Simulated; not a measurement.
# YbSi2 (P6/mmm): a series of runs

One crystal, YbSi2, is run at these levels: r2SCAN; tasks: single point, equation of state.

All numbers are computed with an electronic-structure code; they aren't measurements. Logs are shortened: lines on timing, memory, paths and dates and some standing lists are left out, and cuts for length are marked.

## 1. The structure

The structure is hexagonal, space group P6/mmm (No. 191). The conventional cell has a = 3.771 Å, b = 3.771 Å, c = 4.098 Å, α = 90.00°, β = 90.00°, γ = 120.00°. Yb (site symmetry 6/mmm) is surrounded by 12 Si at 2.99 Å. Around Si (site symmetry -6m2) lie 3 Si at 2.18 Å.

## 2. Single point, r2SCAN, collinear spin, ferromagnetic start, 15.81 Å³/atom (volume scaled by 0.94)

input.yaml

```yaml
crystal:
  lattice:
    - [3.694019216, 0.0, 0.0]
    - [-1.847009608, 3.1991144831, 0.0]
    - [0.0, 0.0, 4.0143438735]
  atoms:
    - { symbol: Yb, position: [0.0, 0.0, 0.0], spin: 1.0 }
    - { symbol: Si, position: [0.6666666667, 0.3333333333, 0.5] }
    - { symbol: Si, position: [0.3333333333, 0.6666666667, 0.5] }
hamiltonian:
  xc: r2scan
  pseudopotentials: { kind: paw }
magnetization:
  spin_polarized: true
kpoints:
  mp_grid: { grid: [8, 8, 7] }
scf:
  occupations: { method: fermi_dirac, width: 0.05 }
output:
  forces: true
  stress: true
  eigenvalues: true
```

Potentials or basis: built-in PAW.

Run with:

```sh
$ dft run input.yaml --threads 2 --pin off --max-ram 5632MiB --backend cpu --events-out ev --progress --plain --runs-dir out
```

What it wrote:

```text
Warning: where an SCF of this run starts from atoms to list the orders of its open shells, Yb (site 0, from 0) starts with 0.44 μB on its 4f shell and 0.44 μB on its 5d shell, in the place of the 1.00 μB that the deck gives it: its open shells can hold no more by Hund's first rule. To start from spheres of the given moment, type scf.initial_density.shell_occupations: []
Warning: RAYON_NUM_THREADS=2 ignored (pool sized by the plan → 2); use --threads N
Engine: dft, x86_64-unknown-linux-gnu
Pseudopotentials: kind: paw
Pseudopotential: Yb, paw, valence charge 24, recommended cutoff 500 eV (meta_gga), Yb.paw
Pseudopotential: Si, paw, valence charge 4, recommended cutoff 500 eV (meta_gga), Si.paw
Functional definition: r2SCAN
  parameter k0 = 0.174
  parameter k1 = 0.065
  parameter a1 = 4.9479
  exchange = r2scan_x(k0 = k0, k1 = k1, a1 = a1)
  correlation = r2scan_c
Crystal: 3 atoms, lattice volume = 47.440 Å³
Basis set: ecut = 500 eV, 1203 PW (Γ), exchange–correlation on 108×108×120 points (64 copies of the dense FFT grid, shifted against one another)
Bands: 21, of which v1, the nominal top of the filled ones, is band 16 counted from 1 (15 counted from 0)
Symmetry: 24 space group operations
Space group: P6/mmm (ITA 191), of the structure as read, at distance tolerance 3.6e-5 Å
Magnetic group: BNS 191.233 (UNI 1463), of the structure as read, at distance tolerance 3.6e-5 Å
k-points: 40 of 448
Non-local potential: Yb, projectors of the file, l = 0: 3, l = 1: 2, l = 2: 2, l = 3: 3
Non-local potential: Si, projectors of the file, l = 0: 2, l = 1: 2, l = 2: 2
PAW form: soft (Blöchl's): semilocal exchange-correlation on the pseudo side does not see the compensation charge
PAW frozen core: Yb, regenerated for the run's functional (the file was generated under x = pbe(κ = 0.804, μ = 0.2195149727645171), c = pbe(β = 0.06672455060314922))
PAW frozen core: Si, regenerated for the run's functional (the file was generated under x = pbe(κ = 0.804, μ = 0.2195149727645171), c = pbe(β = 0.06672455060314922))
PAW one-centre angular grid: Yb, 2702 points (default); XC on 160 Gauss nodes
PAW one-centre angular grid: Si, 302 points (default); XC on 160 Gauss nodes
Initial density: superposition of atomic densities (chi_scale 0.1, normalization cell)
Starting moments: Σ|m| = 1 μB on 1 of 3 sites
Initial wavefunctions: pseudopotential atomic-orbital guess
Functional: x = r2scan, c = r2scan; τ floored in thin density (d = 2e-4 eV/Å³)
SCF iter   1: F=—  HF=-15084.680959 eV  |F-HF|=—  |Δ(HF+E_count)|=         —  Δρ=4.73e-2 (↑4.73e-2 ↓2.24e-2)  dr2=1.03e0  dr2_τ=1.50e-2  dr2_m=3.54e-1  M=0.100 μB ∫|m|=0.128 μB  β_m=0.34  ethr=3.10e-3  ⟨swp⟩=6.2  Hψ=8964  notcnv=0
Mixer restart at iter 1: flushing history
[... 21 lines left out ...]
SCF 1 converged in 19 iterations: F = -15084.827182 eV  dr2 = 4.40e-8
WARN: the starting moments were not kept: the SCF closed with an absolute magnetisation of 2.7e-6 μB, where they sum to 1 μB in size (1 site). That is at most 0.1 of that sum. Measured as dr2_m measures the in/out step, that magnetisation stands 1.9e-12 eV from none, at or under the dr2_threshold of 1.0e-7 eV: it is no larger than a step whose dr2_m would equal this threshold. The system may hold no moment; this SCF shows only that its start led to no more than that. To try another start: raise the starting moments (crystal.atoms[].spin, magnetization.per_species, magnetization.initial_magnetization, or on a non-collinear deck that types none of these the spinor_matrix: blocks that start its atoms; where the total moment is fixed, keep their sum and leave initial_magnetization as it is; typed ones take the place of any that the run laid by itself, positive ones on a crystal's lanthanoids without a Hubbard term where scf.initial_density.shell_occupations: [] is typed) or, if the notice of its spin-set hold's release reads "site moments contracting" or "site moments show no strong build", lengthen the hold (scf.mixing.spin_hold: { on: { confirm: 4 } }). Each may lead to a state that holds a moment. A second SCF, from the converged charge density, with the starting moments and any scf.initial_density.shell_occupations laid on it anew, would have followed, and was not run: the deck does not ask for one (magnetization.retry_lost_moments is false, the default). To let it run, set magnetization.retry_lost_moments: true and run the deck again, where that key's refused combinations let it; where memory then withholds it, that run's warning says so.
this state was not tested for a lower state beside it, because the mixer in use, unlike msr1, does not test its closes by its own steps (another_mixer; see scf.mixing.algorithm and scf.lower_state_search)
SCF converged after 19 iterations
Magnetization: 0.0000 μB (16.0000 up, 16.0000 down)
Absolute magnetization: 0.0000 μB (∫|ρ↑−ρ↓|, with the PAW one-centre terms)
Spin contamination: 0.0000 ħ² per cell (⟨S²⟩ above its minimum at these occupations)
Per-site moments (μB) at R_I (Å): [(-6.774051185735444e-7, 1.208092140877207), (1.444708554630324e-7, 0.8797564828557829), (1.4447085543471777e-7, 0.8797564828557829)]
Free energy (F): -15084.827182 eV
Harris-Foulkes:  -15084.827182 eV  (|F-HF|=5.05e-8)
Internal energy: -15084.820068 eV  (E = F + TS)
E sigma→0 (E₀):  -15084.823625 eV
Entropy (-TS):   -0.007114 eV (-2.371 meV/atom)
Fermi energy:    15.096879 eV
--- Per-component energies (eV) ---
  E_band       = 153.806251
  E_kinetic    = 460.920724
  E_local      = -6186.673258  (includes V_loc(G=0)·N_el)
  E_nonlocal   = 579.801713
  E_hartree    = 2748.314900
  E_xc         = -274.698030
  E_vxc        = -344.097117  (∫ρ·V_xc dr)
  E_paw        = -8394.138454  (= ΣΔE_a)
  E_vpaw       = 128.576868  (= ΣTr[D̂ρ^β])
  E_aug_tail   = 0.000010  (compensation charges beyond the density's cutoff)
  E_vtau       = 18.669506  (kinetic-family band-sum trace: ∫τ·v_τ [+ j·A + Jᵃ·Aᵃ] dr)
  E_ewald      = -4019.044013
  E_core_change = 0.696340  (= ΣΔE_core)
  E_smearing   = -0.007114  (= −TS)
  E_closure    = -0.000000  (closes the sum)
  Σ components = -15084.827182   (vs F -15084.827182, Δ=0.00e0)
--- Forces (eV/Å), atoms counted from 1 ---
  atom   1  Yb     0.00000000     0.00000000     0.00000000
  atom   2  Si    -0.00000000    -0.00000000     0.00000000
  atom   3  Si     0.00000000     0.00000000     0.00000000
  max |Σ_I F_I| component: 1.85e-17 eV/Å
--- Stress (GPa, compression-positive) ---
       34.272058       0.000000       0.000000
        0.000000      34.272058       0.000000
        0.000000       0.000000       4.448735
  P = ⅓ Tr σ = 24.3309 GPa (243.309 kbar)
--- Band table (eV; the first three rows and the last of 80) ---
  k-point 0 ↑: bands = ["-38.0034", "-9.8652", "-9.5461", "-9.5461", "0.6977", "11.4696", "11.5563", "11.5563", "13.2989", "14.0448", "14.0448", "14.0707", "14.2289", "14.2289", "14.4595", "14.4615", "16.6914", "16.7639", "16.7639", "19.4948", "19.4948"]
  k-point 1 ↑: bands = ["-38.0029", "-9.9036", "-9.5436", "-9.5436", "0.8928", "10.3299", "11.6399", "11.6399", "14.0105", "14.0575", "14.0575", "14.0998", "14.2604", "14.2604", "14.4596", "14.9376", "16.1068", "16.1068", "16.8060", "19.4166", "19.4166"]
  k-point 2 ↑: bands = ["-38.0017", "-9.9879", "-9.5380", "-9.5380", "1.3798", "8.8042", "11.8438", "11.8438", "14.1056", "14.1056", "14.1632", "14.1694", "14.3627", "14.3627", "14.4598", "15.2038", "15.2038", "16.6117", "17.1430", "17.9827", "17.9827"]
  k-point 39 ↓: bands = ["-37.9865", "-9.9213", "-9.7964", "-9.7088", "4.3022", "5.3455", "8.7765", "11.7329", "11.9642", "14.2241", "14.2292", "14.2550", "14.2870", "14.2982", "14.3032", "14.4366", "16.9748", "18.3693", "20.2592", "21.0812", "21.2602"]
```

Wall time 26 s (2 threads of Intel Xeon at 2.50GHz (Skylake/Cascade Lake), shared host); peak memory 0.53 GiB.

What came out:

```yaml
Free_energy: -15084.8272 eV
Pressure: 24.3 GPa
Band_gap_on_the_k_mesh: none (metal or under the smearing width)
Net_moment: 0.00 μB per cell
Absolute_moment: 0.00 μB per cell
```

Caveat: the magnetic or orbital state may not be the lowest; spin-orbit coupling is left out, which moves the levels of the heavy elements; without U or exact exchange the f levels are misplaced, which can close gaps and shift moments and volumes; the PAW data sets come from PBE, with cores solved anew for the run's functional, which leaves a small shift of forces and pressure; the starting moments weren't kept.

## 3. Single point, r2SCAN, collinear spin, ferromagnetic start, 16.15 Å³/atom (volume scaled by 0.96)

input.yaml: that of step 2 with these lines changed.

```diff
@@ -2,5 +2,5 @@
   lattice:
-    - [3.694019216, 0.0, 0.0]
-    - [-1.847009608, 3.1991144831, 0.0]
-    - [0.0, 0.0, 4.0143438735]
+    - [3.7200342929, 0.0, 0.0]
+    - [-1.8600171465, 3.2216442006, 0.0]
+    - [0.0, 0.0, 4.0426148322]
   atoms:
```

Potentials or basis: built-in PAW.

Run with:

```sh
$ dft run input.yaml --threads 2 --pin off --max-ram 5632MiB --backend cpu --events-out ev --progress --plain --runs-dir out
```

It took 26 s on 2 threads of Intel Xeon at 2.50GHz (Skylake/Cascade Lake), shared host; peak memory 0.57 GiB.

The run converged. Its results:

| Property | Result |
| --- | --- |
| Free energy | -15084.9685 eV |
| Pressure | 20.6 GPa |
| Band gap on the k mesh | none (metal or under the smearing width) |
| Net moment | 0.00 μB per cell |
| Absolute moment | 0.00 μB per cell |

Caveat: the magnetic or orbital state may not be the lowest; spin-orbit coupling is left out, which moves the levels of the heavy elements; without U or exact exchange the f levels are misplaced, which can close gaps and shift moments and volumes; the PAW data sets come from PBE, with cores solved anew for the run's functional, which leaves a small shift of forces and pressure; the starting moments weren't kept.

## 4. Single point, r2SCAN, collinear spin, ferromagnetic start, 16.49 Å³/atom (volume scaled by 0.98)

input.yaml: that of step 3 with these lines changed.

```diff
@@ -2,5 +2,5 @@
   lattice:
-    - [3.7200342929, 0.0, 0.0]
-    - [-1.8600171465, 3.2216442006, 0.0]
-    - [0.0, 0.0, 4.0426148322]
+    - [3.7456905126, 0.0, 0.0]
+    - [-1.8728452563, 3.2438631386, 0.0]
+    - [0.0, 0.0, 4.0704958156]
   atoms:
```

Run with:

```sh
$ dft run input.yaml --threads 2 --pin off --max-ram 5632MiB --backend cpu --events-out ev --progress --plain --runs-dir out
```

Run time: 22 s. Hardware: 2 threads of Intel Xeon at 2.50GHz (Skylake/Cascade Lake), shared host; peak memory 0.57 GiB.

Results (log left out):

```yaml
Free_energy: -15085.0873 eV
Pressure: 17.2 GPa
Band_gap_on_the_k_mesh: none (metal or under the smearing width)
Net_moment: 0.00 μB per cell
Absolute_moment: 0.00 μB per cell
```

Caveat: the magnetic or orbital state may not be the lowest; spin-orbit coupling is left out, which moves the levels of the heavy elements; without U or exact exchange the f levels are misplaced, which can close gaps and shift moments and volumes; the PAW data sets come from PBE, with cores solved anew for the run's functional, which leaves a small shift of forces and pressure; the starting moments weren't kept.

## 5. Single point, r2SCAN, collinear spin, ferromagnetic start, 16.82 Å³/atom

input.yaml: that of step 4 with these lines changed.

```diff
@@ -2,5 +2,5 @@
   lattice:
-    - [3.7456905126, 0.0, 0.0]
-    - [-1.8728452563, 3.2438631386, 0.0]
-    - [0.0, 0.0, 4.0704958156]
+    - [3.771, 0.0, 0.0]
+    - [-1.8855, 3.2657817977, 0.0]
+    - [0.0, 0.0, 4.098]
   atoms:
```

Run with:

```sh
$ dft run input.yaml --threads 2 --pin off --max-ram 5632MiB --backend cpu --events-out ev --progress --plain --runs-dir out
```

Run time: 23 s. Hardware: 2 threads of Intel Xeon at 2.50GHz (Skylake/Cascade Lake), shared host; peak memory 0.58 GiB.

The run converged. Its results:

| Item | Value |
| --- | --- |
| Free energy | -15085.1859 eV |
| Pressure | 14.1 GPa |
| Band gap on the k mesh | none (metal or under the smearing width) |
| Net moment | 0.00 μB per cell |
| Absolute moment | 0.00 μB per cell |

Caveat: the magnetic or orbital state may not be the lowest; spin-orbit coupling is left out, which moves the levels of the heavy elements; without U or exact exchange the f levels are misplaced, which can close gaps and shift moments and volumes; the PAW data sets come from PBE, with cores solved anew for the run's functional, which leaves a small shift of forces and pressure; the starting moments weren't kept.

## 6. Single point, r2SCAN, collinear spin, ferromagnetic start, 17.16 Å³/atom (volume scaled by 1.02)

input.yaml: that of step 5 with these lines changed.

```diff
@@ -2,5 +2,5 @@
   lattice:
-    - [3.771, 0.0, 0.0]
-    - [-1.8855, 3.2657817977, 0.0]
-    - [0.0, 0.0, 4.098]
+    - [3.7959742378, 0.0, 0.0]
+    - [-1.8979871189, 3.287410122, 0.0]
+    - [0.0, 0.0, 4.1251398638]
   atoms:
```

Potentials or basis: built-in PAW.

Run with:

```sh
$ dft run input.yaml --threads 2 --pin off --max-ram 5632MiB --backend cpu --events-out ev --progress --plain --runs-dir out
```

Wall time 22 s (2 threads of Intel Xeon at 2.50GHz (Skylake/Cascade Lake), shared host); peak memory 0.58 GiB.

The run converged. Its results:

| Item | Value |
| --- | --- |
| Free energy | -15085.2660 eV |
| Pressure | 11.3 GPa |
| Band gap on the k mesh | none (metal or under the smearing width) |
| Net moment | 0.00 μB per cell |
| Absolute moment | 0.00 μB per cell |

Caveat: the magnetic or orbital state may not be the lowest; spin-orbit coupling is left out, which moves the levels of the heavy elements; without U or exact exchange the f levels are misplaced, which can close gaps and shift moments and volumes; the PAW data sets come from PBE, with cores solved anew for the run's functional, which leaves a small shift of forces and pressure; the starting moments weren't kept.

## 7. Single point, r2SCAN, collinear spin, ferromagnetic start, 17.50 Å³/atom (volume scaled by 1.04)

input.yaml: that of step 6 with these lines changed.

```diff
@@ -2,5 +2,5 @@
   lattice:
-    - [3.7959742378, 0.0, 0.0]
-    - [-1.8979871189, 3.287410122, 0.0]
-    - [0.0, 0.0, 4.1251398638]
+    - [3.8206241118, 0.0, 0.0]
+    - [-1.9103120559, 3.3087575392, 0.0]
+    - [0.0, 0.0, 4.1519272369]
   atoms:
@@ -22 +22,5 @@
   eigenvalues: true
+  write_density: true
+  write_potential: true
+  elf: true
+  volumetric_format: npy
```

Run with:

```sh
$ dft run input.yaml --threads 2 --pin off --max-ram 5632MiB --backend cpu --events-out ev --progress --plain --runs-dir out
```

Wall time 26 s (2 threads of Intel Xeon at 2.50GHz (Skylake/Cascade Lake), shared host); peak memory 0.59 GiB.

It converged, with:

| Property | Result |
| --- | --- |
| Free energy | -15085.3294 eV |
| Pressure | 8.8 GPa |
| Band gap on the k mesh | none (metal or under the smearing width) |
| Net moment | 0.00 μB per cell |
| Absolute moment | 0.00 μB per cell |

Caveat: the magnetic or orbital state may not be the lowest; spin-orbit coupling is left out, which moves the levels of the heavy elements; without U or exact exchange the f levels are misplaced, which can close gaps and shift moments and volumes; the PAW data sets come from PBE, with cores solved anew for the run's functional, which leaves a small shift of forces and pressure; the starting moments weren't kept.

## 8. Single point, r2SCAN, collinear spin, ferromagnetic start, 17.83 Å³/atom (volume scaled by 1.06)

input.yaml: that of step 7 with these lines changed.

```diff
@@ -2,5 +2,5 @@
   lattice:
-    - [3.8206241118, 0.0, 0.0]
-    - [-1.9103120559, 3.3087575392, 0.0]
-    - [0.0, 0.0, 4.1519272369]
+    - [3.8449599534, 0.0, 0.0]
+    - [-1.9224799767, 3.3298329962, 0.0]
+    - [0.0, 0.0, 4.1783733463]
   atoms:
```

Run with:

```sh
$ dft run input.yaml --threads 2 --pin off --max-ram 5632MiB --backend cpu --events-out ev --progress --plain --runs-dir out
```

Wall time 29 s (2 threads of Intel Xeon at 2.50GHz (Skylake/Cascade Lake), shared host); peak memory 0.59 GiB.

The run converged. Its results:

```
Free energy            : -15085.3776 eV
Pressure               : 6.5 GPa
Band gap on the k mesh : none (metal or under the smearing width)
Net moment             : 0.00 μB per cell
Absolute moment        : 0.00 μB per cell
```

Caveat: the magnetic or orbital state may not be the lowest; spin-orbit coupling is left out, which moves the levels of the heavy elements; without U or exact exchange the f levels are misplaced, which can close gaps and shift moments and volumes; the PAW data sets come from PBE, with cores solved anew for the run's functional, which leaves a small shift of forces and pressure; the starting moments weren't kept.

## 9. Equation of state, r2SCAN, collinear spin, ferromagnetic start

Potentials or basis: built-in PAW.

This step only gathers the single runs of the series.

Results:

```
Equilibrium volume                        : 19.01 Å³/atom (rough: see the caveat)
Bulk modulus at fixed shape and positions : 89 GPa (rough)
```

Energy against volume, from the lowest point:
```
volume (Å³/atom)  energy (meV/atom)
          15.813             183.47
          16.150             136.37
          16.486              96.75
          16.823              63.90
          17.159              37.20
          17.496              16.07
          17.832               0.00
```

Caveat: the magnetic or orbital state may not be the lowest; the minimum lies near or beyond the end of the volumes run; the cell was scaled at fixed shape and fractional positions, which overstates the stiffness of a crystal with free parameters, most of all of layers and chains; the PAW data sets were made with another functional, which shifts forces and pressure a little; spin-orbit coupling is left out, which moves the levels of the heavy elements; without U or exact exchange the f levels are misplaced, which can close gaps and shift moments and volumes.
